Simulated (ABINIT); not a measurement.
Input of an ABINIT 10.8.3 (patched build) run:

The input run.abi:

```
# Pseudopotentials
pp_dirpath "./"
pseudos "Ni.LDA_PW-JTH.xml, Be.LDA_PW-JTH.xml"

# Structure
acell 3*1.0
rprim
     4.8887207096     0.0000000000     0.0000000000
     0.0000000000     4.8887207096     0.0000000000
     0.0000000000     0.0000000000     4.8887207096
ntypat 2
znucl 28 4
natom 2
typat 1 2
chkprim 0
chksymtnons 0
tolsym 1.0e-6
xred
            1/2            1/2            1/2
            0.0            0.0            0.0

# Plane-wave basis
ecut 41.0
pawecutdg 63.0
ecutsm 0.5

# k points
kptopt 1
ngkpt 8 8 8
nshiftk 1
shiftk 0.0 0.0 0.0

# Exchange and correlation
ixc 7

# Bands and occupations
nband 16
occopt 3
tsmear 0.00183747

# Spin
nsppol 2
spinat
     0.0000000000     0.0000000000     1.0000000000
     0.0000000000     0.0000000000     0.0000000000

# SCF cycle
nstep 80
tolvrs 1.0e-10

# Output
iomode 3
prteig 0
prtebands 0
prtwf 0
prtden 0

# Relaxation
ionmov 2
optcell 2
ntime 50
tolmxf 2.0e-5
dilatmx 1.08
```

Potentials or basis: JTH PAW LDA v2.0.

The run is started by

```bash
$ abinit run.abi > log 2>&1
```

Q: Estimate the relaxed cell.

A: a = 2.558 Å, b = 2.558 Å, c = 2.558 Å, α = 90.00°, β = 90.00°, γ = 90.00°.

Q: Predict the space group after relaxing (to 0.05 Å).

A: Pm-3m (No. 221).

Q: Predict the relaxed volume.

A: 8.37 Å³/atom.

The path:
```
step  energy change (eV)  largest force (eV/Å)  pressure (GPa)  volume (Å³)
   1              0.0000                0.0000           -6.81        17.31
   2             -0.0108                0.0000           -2.80        16.96
   3             -0.0128                0.0000            0.18        16.72
   4             -0.0128                0.0000            0.00        16.73
```

Caveat: small starting moments can end in a higher magnetic state in this program.

A run of the LDA cell relaxation behind this (2 atoms in its input) took 3.1 min on one thread of Arm Neoverse V2. The host was shared with other jobs.
